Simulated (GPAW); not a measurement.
The system is Pt.

```xyz
1
Lattice="-1.5822 1.5850 1.5847 1.6029 -1.5798 1.6002 1.5675 1.5651 -1.5795" Properties=species:S:1:pos:R:3 pbc="T T T"
Pt    0.0000    0.0000    0.0000
```

This isn't the form of Pt at room conditions, which is fcc.

The cell isn't the ideal one: cell sheared at random, sigma 0.01, atoms nudged by 0.01 Å.

| Property | Result |
| --- | --- |
| Program | GPAW 26.7.0 |
| Task | relaxation of cell and atoms |
| Functional | TASK |
| Potentials or basis | GPAW PAW data sets (gpaw-data 1.2.1) |
| Cutoff | 600 eV |
| Basis | pw |
| k mesh | 7 × 7 × 7 |
| Occupations | fermi-dirac, width 0.05 eV |
| Spin | no spin polarisation |

At the start: pressure -5.5 GPa; volume 15.90 Å³/atom.

Problem. Where does the relaxation end?

Solution. Over 4 steps the energy falls by 8.2 meV/atom and the volume is 15.52 Å³/atom (-2.4 %); space group Im-3m (No. 229, to 0.05 Å).

The path:
| step | energy change (eV) | largest force (eV/Å) | pressure (GPa) | volume (Å³) |
| --- | --- | --- | --- | --- |
| 1 | 0.0000 | 0.0000 | -5.52 | 15.90 |
| 2 | -0.0074 | 0.0000 | -0.04 | 15.53 |
| 3 | -0.0078 | 0.0000 | 0.20 | 15.52 |
| 4 | -0.0082 | 0.0000 | 0.08 | 15.52 |

Final structure:
```xyz
1
Lattice="-1.5728 1.5630 1.5799 1.5727 -1.5628 1.5796 1.5718 1.5619 -1.5797" Properties=species:S:1:pos:R:3 pbc="T T T"
Pt    0.0000    0.0000    0.0000
```

Caveat: the k mesh is coarse (spacing up to 0.40 Å⁻¹), so the values aren't converged; the real-space grid changes only in steps as the cell moves; the PAW data sets were made with another functional, which shifts forces and pressure a little.

Timing: the TASK cell relaxation behind this took 5.3 min of wall time on one thread of Arm Neoverse V2. The host was shared with other jobs, which can slow a run.
